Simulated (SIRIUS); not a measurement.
Si:

```
Si
1.0
    -2.37137    2.37137    1.32927
     2.37137   -2.37137    1.32927
     2.37137    2.37137   -1.32927
Si
2
Direct
  0.50000 0.50000 0.00000
  0.25000 0.75000 0.50000
```

This isn't the form of Si at room conditions, which is diamond.

- Program: SIRIUS 7.12.0
- Task: single point
- Functional: PBEsol
- Potentials or basis: PseudoDojo 0.4.1 PBEsol standard (scalar relativistic)
- Cutoff: 490 eV
- Density cutoff: 1959 eV
- k mesh: 11 × 11 × 11
- Occupations: fermi-dirac, width 0.05 eV
- Spin: no spin polarisation

On this cell: pressure 0.6 GPa; largest force under 0.003 eV/Å; band gap on the k mesh none (metal or under the smearing width).

The same run follows on a disturbed copy (atoms moved at random, drawn with an rms of 0.05 Å):

```xyz
2
Lattice="-2.3714 2.3714 1.3293 2.3714 -2.3714 1.3293 2.3714 2.3714 -1.3293" Properties=species:S:1:pos:R:3 pbc="T T T"
Si   -0.0111   -0.0319    1.3488
Si    2.3673   -0.0200    0.6909
```

Q: What does the disturbed cell give?

A: The energy (extrapolated to zero smearing) moves by +0.3 meV/atom; pressure 0.6 GPa; largest force 0.080 eV/Å; band gap on the k mesh none (metal or under the smearing width).

Forces in eV/Å, atoms in the order of the input:
```
Si   0.042  0.068  0.005
Si  -0.042 -0.068 -0.005
```

Stress tensor (GPa, compression positive):
```
 1.36 -0.02  0.03
-0.02  1.14 -0.04
 0.03 -0.04 -0.69
```

Run times: of two timed runs behind this (PBEsol single point; inputs of 2 atoms), the shorter took 24 s of wall time and the longer 2.1 min, on one thread of AMD EPYC 7R43 (Zen 3). The hosts were shared with other jobs, which can slow a run.
